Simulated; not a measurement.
## Nuclear-site quantities of K2Se as the cell is scaled

```
K Se
1.0
     0.00000    3.83800    3.83800
     3.83800    0.00000    3.83800
     3.83800    3.83800    0.00000
K Se
2 1
Cartesian
  1.9190 1.9190 1.9190
  5.7570 5.7570 5.7570
  0.0000 0.0000 0.0000
```

Atom numbers follow the list: K1, K2, Se3.

The cell is COD entry 1011376, as deposited and not checked against the literature; nothing was relaxed.

Level of theory: DFT, LDA, all-electron PAW with datasets made for the crystal, scalar-relativistic.

Settings: a Γ-centred 6×6×6 k mesh, Fermi–Dirac smearing of 0.03 eV, cutoff 200 eV (chosen by the program for this cell), no spin polarisation.

The contact density is the mean electron density over the nuclear volume; its changes follow the s electrons' response to bonding and compression. Changes below are taken from the unscaled cell, where it is 34557.9 e/Å³ at K1, 261683 e/Å³ at Se3.

Volumes at which the program chose other datasets or cutoffs are left out.

| V/V(cell) | P (GPa) | Δρ(0) K1 (e/Å³) | Δρ(0) Se3 (e/Å³) |
| --- | --- | --- | --- |
| 0.9600 | -0.9 | 0.17 | -0.64 |
| 0.9800 | -1.2 | ? | -0.30 |
| 0.9900 | -1.3 | 0.05 | -0.14 |
| 1.0000 | -1.5 | 0.00 | 0.00 |
| 1.0100 | -1.6 | -0.04 | 0.17 |
| 1.0200 | -1.7 | -0.08 | 0.34 |
| 1.0400 | -2.0 | -0.15 | ? |
| 1.0600 | -2.2 | ? | 1.00 |

**Question.** What belongs in the row "1.0400", column "Δρ(0) Se3 (e/Å³)"?

**Answer.** 0.67.

**Question.** Fill in "Δρ(0) K1 (e/Å³)" for the row "0.9800".

**Answer.** 0.09.

**Question.** What belongs in the row "1.0600", column "Δρ(0) K1 (e/Å³)"?

**Answer.** -0.22.

The datasets are made afresh for each cell, so very small changes are uncertain.

Cost: 8 timed runs behind this (inputs of 3 atoms) took 3.6 to 9.6 s of wall time each (median 3.9 s), on one thread of Arm Neoverse V1 or Arm Neoverse V2. Launch command: `dft run input.yaml --threads 1 --pin off --max-ram 4096MiB --backend cpu --events-out ev --progress --plain --runs-dir out`. The hosts were shared with other jobs. The program was a development build.
